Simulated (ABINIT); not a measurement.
# HgS (F-43m) in ABINIT: convergence with smearing width

Aim: find how far smearing width must go before the results for HgS settle, at PBE. This setting moves, with any that are tied to it; all else stays.

Everything below comes from runs of ABINIT 10.8.3 (patched build). Logs are shortened: lines on timing, memory, paths and dates and some standing lists are left out, and cuts for length are marked. The log counts tension as positive stress, the text compression.

## 1. The structure

It takes space group F-43m (No. 216, cubic). The conventional cell has a = 5.852 Å, b = 5.852 Å, c = 5.852 Å, α = 90.00°, β = 90.00°, γ = 90.00°. Hg (site symmetry -43m) is surrounded by 4 S at 2.53 Å. S (site symmetry -43m) has 4 Hg at 2.53 Å as nearest neighbours.

Measurements of this composition are mostly on another form, of space group No. 152.

## 2. With smearing width 0.272 eV

Contents of run.abi:

```
# Pseudopotentials
pp_dirpath "./"
pseudos "Hg.GGA_PBE-JTH.xml, S.GGA_PBE-JTH.xml"

# Structure
acell 3*1.0 Angstrom
rprim
     0.0000000000     2.9258500000     2.9258500000
     2.9258500000     0.0000000000     2.9258500000
     2.9258500000     2.9258500000     0.0000000000
ntypat 2
znucl 80 16
natom 2
typat 1 2
xred
     0.0000000000     0.0000000000     0.0000000000
     0.7500000000     0.7500000000     0.7500000000

# Plane-wave basis
ecut 20.0
pawecutdg 40.0
pawxcdev 0

# k points
kptopt 1
ngkpt 8 8 8
nshiftk 1
shiftk 0.0 0.0 0.0

# Exchange and correlation
ixc 11

# Bands and occupations
nband 13
occopt 3
tsmear 0.00999582

# SCF cycle
nstep 100
tolvrs 1.0e-9

# Output
iomode 3
prtwf 0
prtden 0
prteig 0
prtebands 0
enunit 1
```

Potentials or basis: JTH PAW PBE v2.0.

On the command line:

```
$ abinit run.abi > log 2>&1
```

run.abo:

```text
.Version 10.8.3 of ABINIT
 Symmetries : space group F-4 3 m (#216); Bravais cF (face-center cubic)
================================================================================
 Values of the parameters that define the memory need of the present run
     intxc =       0    ionmov =       0      iscf =      17    lmnmax =      18
     lnmax =       6     mgfft =      32  mpssoang =       3    mqgrid =    3001
     natom =       2  nloc_mem =       2    nspden =       1   nspinor =       1
    nsppol =       1      nsym =      24    n1xccc =       1    ntypat =       2
    occopt =       3   xclevel =       2
       mpw =        1456          nfft =       32768          nkpt =          29
 PAW method is used; the additional fine FFT grid is defined by:
   mgfftf=        48    nfftf =    110592
================================================================================
================================================================================

--------------------------------------------------------------------------------
------------- Echo of variables that govern the present computation ------------
--------------------------------------------------------------------------------
 -outvars: echo values of preprocessed input variables --------
            acell      1.8897261259E+00  1.8897261259E+00  1.8897261259E+00 Bohr
              amu      2.00590000E+02  3.20660000E+01
             ecut      2.00000000E+01 Hartree
           enunit           1
              ixc          11
         kptrlatt        8    0    0      0    8    0      0    0    8
          kptrlen      6.25541186E+01
            natom           2
            nband          13
            ngfft          32      32      32
          ngfftdg          48      48      48
             nkpt          29
            nstep         100
             nsym          24
           ntypat           2
           occopt           3
        pawecutdg      4.00000000E+01 Hartree
         pawxcdev           0
           prtden           0
        prtebands           0
           prteig           0
            prtwf           0
            rprim      0.0000000000E+00  2.9258500000E+00  2.9258500000E+00
                       2.9258500000E+00  0.0000000000E+00  2.9258500000E+00
                       2.9258500000E+00  2.9258500000E+00  0.0000000000E+00
          spgroup         216
           tolvrs      1.00000000E-09
           tsmear      9.99582000E-03 Hartree
            typat      1  2
           useylm           1
           xangst      0.0000000000E+00  0.0000000000E+00  0.0000000000E+00
                       4.3887750000E+00  4.3887750000E+00  4.3887750000E+00
            xcart      0.0000000000E+00  0.0000000000E+00  0.0000000000E+00
                       8.2935827782E+00  8.2935827782E+00  8.2935827782E+00
             xred      0.0000000000E+00  0.0000000000E+00  0.0000000000E+00
                       7.5000000000E-01  7.5000000000E-01  7.5000000000E-01
            znucl       80.00000   16.00000

================================================================================

 chkinp: Checking input parameters for consistency.

================================================================================
== DATASET  1 ==================================================================

--- !DatasetInfo
iteration_state: {dtset: 1, }
dimensions: {natom: 2, nkpt: 29, mband: 13, nsppol: 1, nspinor: 1, nspden: 1, mpw: 1456, }
cutoff_energies: {ecut:  20.0, pawecutdg:  40.0, }
electrons: {nelect:   1.80000000E+01, charge:   0.00000000E+00, occopt:   3.00000000E+00, tsmear:   9.99582000E-03, }
meta: {optdriver: 0, ionmov: 0, optcell: 0, iscf: 17, paral_kgb: 0, }
...

 Exchange-correlation functional for the present dataset will be:
  GGA: Perdew-Burke-Ernzerhof functional - ixc=11
  J.P.Perdew, K.Burke, M.Ernzerhof, PRL 77, 3865 (1996)

 Real(R)+Recip(G) space primitive vectors, cartesian coordinates (Bohr,Bohr^-1):
 R(1)=  0.0000000  5.5290552  5.5290552  G(1)= -0.0904314  0.0904314  0.0904314
 R(2)=  5.5290552  0.0000000  5.5290552  G(2)=  0.0904314 -0.0904314  0.0904314
[... 98 lines left out ...]
- [ -1.50811230E-04,   0.00000000E+00,   0.00000000E+00, ]
- [  0.00000000E+00,  -1.50811230E-04,   0.00000000E+00, ]
- [  0.00000000E+00,   0.00000000E+00,  -1.50811230E-04, ]
pressure_GPa:   4.4370E+00
xred      :
- [  0.0000E+00,   0.0000E+00,   0.0000E+00, Hg]
- [  7.5000E-01,   7.5000E-01,   7.5000E-01,  S]
cartesian_forces: # hartree/bohr
- [ -2.28280856E-30,  -2.28280856E-30,   6.84842567E-30, ]
- [  2.28280856E-30,   2.28280856E-30,  -6.84842567E-30, ]
force_length_stats: {min:   7.57121945E-30, max:   7.57121945E-30, mean:   7.57121945E-30, }
...

 Integrated electronic density in atomic spheres:
 ------------------------------------------------
 Atom  Sphere_radius  Integrated_density
    1        2.40020          9.97956975
    2        1.90380          3.53684083

================================================================================

 ----iterations are completed or convergence reached----

 Mean square residual over all n,k,spin=   12.734E-13; max=  34.688E-11
 reduced coordinates (array xred) for    2 atoms
       0.000000000000      0.000000000000      0.000000000000
       0.750000000000      0.750000000000      0.750000000000
 rms dE/dt=  4.9065E-29; max dE/dt=  6.7316E-29; dE/dt below (all hartree)
    1       0.000000000000      0.000000000000     -0.000000000000
    2       0.000000000000      0.000000000000     -0.000000000000

 cartesian coordinates (angstrom) at end:
    1      0.00000000000000     0.00000000000000     0.00000000000000
    2      4.38877500000000     4.38877500000000     4.38877500000000

 cartesian forces (hartree/bohr) at end:
    1     -0.00000000000000    -0.00000000000000     0.00000000000000
    2      0.00000000000000     0.00000000000000    -0.00000000000000
 frms,max,avg= 4.3712456E-30 6.8484257E-30   0.000E+00  0.000E+00  0.000E+00 h/b

 cartesian forces (eV/Angstrom) at end:
    1     -0.00000000000000    -0.00000000000000     0.00000000000000
    2      0.00000000000000     0.00000000000000    -0.00000000000000
 frms,max,avg= 2.2477849E-28 3.5216021E-28   0.000E+00  0.000E+00  0.000E+00 e/A
 length scales=  1.889726125908  1.889726125908  1.889726125908 bohr
              =  1.000000000000  1.000000000000  1.000000000000 angstroms
 Fermi (or HOMO) energy (eV) =   3.82225   Average Vxc (eV)=  -9.10976
 Eigenvalues (   eV  ) for nkpt=  29  k points:
 kpt#   1, nband= 13, wtk=  0.00195, kpt=  0.0000  0.0000  0.0000 (reduced coord)
  -9.98272   -3.79718   -3.79718   -3.79718   -2.88639   -2.88639    2.85490    3.30487
   3.30487    3.30487    9.30895    9.30895    9.30895
 prteigrs : prtvol=0 or 1, do not print more k-points.

--- !EnergyTerms
iteration_state     : {dtset: 1, }
comment             : Components of total free energy in Hartree
kinetic             :  1.51135955791533E+01
hartree             :  1.16117381635196E+01
xc                  : -6.92419966545510E+00
Ewald energy        : -4.25368314053829E+01
psp_core            :  2.44972771735416E+00
local_psp           : -3.42493740667171E+01
PAW spherical_terms :  1.98391331670797E+00
internal            : -5.25514303608202E+01
'-kT*entropy'       : -1.39746660795996E-03
total_energy        : -5.25528278274281E+01
total_energy_eV     : -1.43003529633069E+03
...

--- !EnergyTermsDC
iteration_state     : {dtset: 1, }
comment             : '"Double-counting" decomposition of free energy'
band_energy         : -1.68024147694705E+00
Ewald energy        : -4.25368314053829E+01
psp_core            :  2.44972771735416E+00
xc_dc               : -1.08190455601620E+01
PAW spherical_terms :  3.49682437740588E-02
internal            : -5.25514224813637E+01
'-kT*entropy'       : -1.39746660795996E-03
total_energy_dc     : -5.25528199479717E+01
total_energy_dc_eV  : -1.43003508191975E+03
...

--- !EnergyTermsWithPAWCore
iteration_state     : {dtset: 1, }
comment             : 'Components of total free energy, including PAW core contributions'
Total energy        : -2.00219235602719E+04
Total energy DC     : -2.00219235523924E+04
Total energy (eV)   : -5.44824295386065E+05
Total energy DC (eV): -5.44824295171654E+05
...

 Cartesian components of stress tensor (hartree/bohr^3)
  sigma(1 1)= -1.50811230E-04  sigma(3 2)=  0.00000000E+00
  sigma(2 2)= -1.50811230E-04  sigma(3 1)=  0.00000000E+00
  sigma(3 3)= -1.50811230E-04  sigma(2 1)=  0.00000000E+00

-Cartesian components of stress tensor (GPa)         [Pressure=  4.4370E+00 GPa]
- sigma(1 1)= -4.43701958E+00  sigma(3 2)=  0.00000000E+00
- sigma(2 2)= -4.43701958E+00  sigma(3 1)=  0.00000000E+00
- sigma(3 3)= -4.43701958E+00  sigma(2 1)=  0.00000000E+00

== END DATASET(S) ==============================================================
================================================================================

 -outvars: echo values of variables after computation  --------
            acell      1.8897261259E+00  1.8897261259E+00  1.8897261259E+00 Bohr
           etotal     -5.2552819948E+01
            fcart     -2.2828085559E-30 -2.2828085559E-30  6.8484256677E-30
                       2.2828085559E-30  2.2828085559E-30 -6.8484256677E-30
            rprim      0.0000000000E+00  2.9258500000E+00  2.9258500000E+00
                       2.9258500000E+00  0.0000000000E+00  2.9258500000E+00
                       2.9258500000E+00  2.9258500000E+00  0.0000000000E+00
           strten     -1.5081123016E-04 -1.5081123016E-04 -1.5081123016E-04
                       0.0000000000E+00  0.0000000000E+00  0.0000000000E+00
           xangst      0.0000000000E+00  0.0000000000E+00  0.0000000000E+00
                       4.3887750000E+00  4.3887750000E+00  4.3887750000E+00
             xred      0.0000000000E+00  0.0000000000E+00  0.0000000000E+00
                       7.5000000000E-01  7.5000000000E-01  7.5000000000E-01
 Calculation completed.
```

Wall time 43 s (1 thread of Arm Neoverse V2, shared host); peak memory 0.12 GiB.

Results:

```yaml
Free_energy: -1430.0351 eV
Pressure: 4.4 GPa
Band_gap_on_the_k_mesh: none (metal or under the smearing width)
Valence_electrons_inside_the_program's_atomic_spheres: Hg 9.98; S 3.54
```

## 3. With smearing width 0.2 eV

run.abi, as its differences from that of step 2:

```diff
@@ -35,3 +35,3 @@
 occopt 3
-tsmear 0.00999582
+tsmear 0.00734986
```

Potentials or basis: JTH PAW PBE v2.0.

On the command line:

```
$ abinit run.abi > log 2>&1
```

Run time: 40 s. Hardware: 1 thread of Arm Neoverse V2, shared host; peak memory 0.12 GiB.

Results (log left out):

```yaml
Free_energy: -1430.0280 eV
Pressure: 4.4 GPa
Band_gap_on_the_k_mesh: none (metal or under the smearing width)
Valence_electrons_inside_the_program's_atomic_spheres: Hg 9.98; S 3.54
```

## 4. With smearing width 0.136 eV

run.abi, as its differences from that of step 3:

```diff
@@ -35,3 +35,3 @@
 occopt 3
-tsmear 0.00734986
+tsmear 0.00499791
```

On the command line:

```
$ abinit run.abi > log 2>&1
```

Run time: 36 s. Hardware: 1 thread of Arm Neoverse V2, shared host; peak memory 0.12 GiB.

The run converged. Its results:

```yaml
Free_energy: -1430.0252 eV
Pressure: 4.3 GPa
Band_gap_on_the_k_mesh: none (metal or under the smearing width)
Valence_electrons_inside_the_program's_atomic_spheres: Hg 9.98; S 3.54
```

## 5. With smearing width 0.1 eV

run.abi, as its differences from that of step 4:

```diff
@@ -35,3 +35,3 @@
 occopt 3
-tsmear 0.00499791
+tsmear 0.00367493
```

On the command line:

```
$ abinit run.abi > log 2>&1
```

Run time: 32 s. Hardware: 1 thread of Arm Neoverse V2, shared host; peak memory 0.12 GiB.

The run converged. Its results:

```
Free energy                                           : -1430.0244 eV
Pressure                                              : 4.3 GPa
Band gap on the k mesh                                : none (metal or under the smearing width)
Valence electrons inside the program's atomic spheres : Hg 9.98; S 3.54
```

## 6. With smearing width 0.05 eV

run.abi, as its differences from that of step 5:

```diff
@@ -35,3 +35,3 @@
 occopt 3
-tsmear 0.00367493
+tsmear 0.00183747
```

Potentials or basis: JTH PAW PBE v2.0.

On the command line:

```
$ abinit run.abi > log 2>&1
```

Wall time 32 s (1 thread of Arm Neoverse V2, shared host); peak memory 0.12 GiB.

It converged, with:

- Free energy: -1430.0237 eV
- Pressure: 4.3 GPa
- Band gap on the k mesh: none (metal or under the smearing width)
- Valence electrons inside the program's atomic spheres: Hg 9.98; S 3.54

## 7. With smearing width 0.025 eV

run.abi, as its differences from that of step 6:

```diff
@@ -35,3 +35,3 @@
 occopt 3
-tsmear 0.00183747
+tsmear 0.00091873
```

On the command line:

```
$ abinit run.abi > log 2>&1
```

Run time: 37 s. Hardware: 1 thread of Arm Neoverse V2, shared host; peak memory 0.12 GiB.

The run converged. Its results:

```yaml
Free_energy: -1430.0234 eV
Pressure: 4.3 GPa
Band_gap_on_the_k_mesh: none (metal or under the smearing width)
Valence_electrons_inside_the_program's_atomic_spheres: Hg 9.98; S 3.54
```

## 8. With smearing width 0.01 eV

run.abi, as its differences from that of step 7:

```diff
@@ -35,3 +35,3 @@
 occopt 3
-tsmear 0.00091873
+tsmear 0.00036749
```

On the command line:

```
$ abinit run.abi > log 2>&1
```

Run time: 34 s. Hardware: 1 thread of Arm Neoverse V2, shared host; peak memory 0.12 GiB.

Results (log left out):

| Quantity | Value |
| --- | --- |
| Free energy | -1430.0233 eV |
| Pressure | 4.3 GPa |
| Band gap on the k mesh | none (metal or under the smearing width) |
| Valence electrons inside the program's atomic spheres | Hg 9.98; S 3.54 |

## 9. Summary

```csv
smearing width,"energy less the tightest run, at zero smearing (meV/atom)",pressure (GPa),SCF cycles,CPU time (s),peak memory (GiB)
0.272 eV,3.59,4.44,32,43,0.12
0.2 eV,0.86,4.37,30,40,0.12
0.136 eV,-0.07,4.35,27,36,0.12
0.1 eV,-0.14,4.34,26,32,0.12
0.05 eV,-0.05,4.34,26,32,0.12
0.025 eV,-0.03,4.34,30,37,0.12
0.01 eV,0.00,4.34,28,34,0.12
```

Against the tightest run, the energy stays within 1 meV/atom from 0.2 eV on; the pressure stays within 0.1 GPa from 0.272 eV on. Narrower smearing needs a denser k mesh, so at a fixed mesh the narrowest width isn't the most accurate. The tightest run that finished is the yardstick and may itself not be fully converged.
